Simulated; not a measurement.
# Ni3C: the cost of one run

Computed with an electronic-structure code (DFT PBE, PAW, plane waves, scalar-relativistic, unless a step's input says otherwise).

The COD entry's cell or inner coordinates are ideal or old and differ from later refinements, so a difference from it is no clean test against experiment.

## 1. The starting structure

Symmetry: R-3c, No. 167, trigonal system. The conventional cell has a = 4.553 Å, b = 4.553 Å, c = 12.920 Å, α = 90.00°, β = 90.00°, γ = 120.00°. Ni (site symmetry 2) has 2 C at 1.86 Å as nearest neighbours. Around C (site symmetry -3) lie 6 Ni at 1.86 Å.

As a file:

```
Ni C
1.0
     2.27650    1.31434    4.30667
    -2.27650    1.31434    4.30667
     0.00000   -2.62868    4.30667
Ni C
6 2
Cartesian
  -0.7590 -1.3143 5.3833
  1.5177 -0.0001 5.3833
  -0.7588 1.3145 5.3833
  0.7590 1.3143 7.5367
  -1.5177 0.0001 7.5367
  0.7588 -1.3145 7.5367
  0.0000 0.0000 6.4600
  0.0000 0.0000 0.0000
```

Atoms are counted from 1 in the order of input.yaml (C8 and so on).

Planned first: parallel moments, plain SCF; opposed moments +-+-+-, plain SCF; no spin polarisation; spin on, no moments given (the program may seed its own), plain SCF. Further starts follow from what these give.

A plain SCF has the search for lower states switched off and ends at the first converged state. 

Site moments are integrals over atomic spheres and don't add up to the total.

## 2. Parallel moments, plain SCF

The input, input.yaml:

```yaml
crystal:
  lattice:
    - [2.27650137, 1.31433868, 4.30667]
    - [-2.27650137, 1.31433868, 4.30667]
    - [0.0, -2.62867736, 4.30667]
  atoms:
    - { symbol: Ni, position: [0.0833, 0.4167, 0.75], spin: 2.0 }
    - { symbol: Ni, position: [0.75, 0.0833, 0.4167], spin: 2.0 }
    - { symbol: Ni, position: [0.4167, 0.75, 0.0833], spin: 2.0 }
    - { symbol: Ni, position: [0.9167, 0.5833, 0.25], spin: 2.0 }
    - { symbol: Ni, position: [0.25, 0.9167, 0.5833], spin: 2.0 }
    - { symbol: Ni, position: [0.5833, 0.25, 0.9167], spin: 2.0 }
    - { symbol: C, position: [0.5, 0.5, 0.5] }
    - { symbol: C, position: [0.0, 0.0, 0.0] }
magnetization:
  spin_polarized: true
hamiltonian:
  xc: pbe
  pseudopotentials: { kind: paw }
basis:
  ecutwfc: 420
kpoints:
  mp_grid: { grid: [5, 5, 5] }
scf:
  occupations: { method: fermi_dirac, width: 0.05 }
  lower_state_search: "off"
output:
  forces: true
  stress: true
```

Started as:

```console
$ dft run input.yaml --threads 2 --pin off --max-ram 5120MiB --backend cpu --events-out ev --progress --plain --runs-dir out
```

What time and memory should one allow on 2 threads of Intel Xeon Platinum 8488C (Sapphire Rapids), shared host?

About 6.5 s, with a peak of 0.55 GiB.
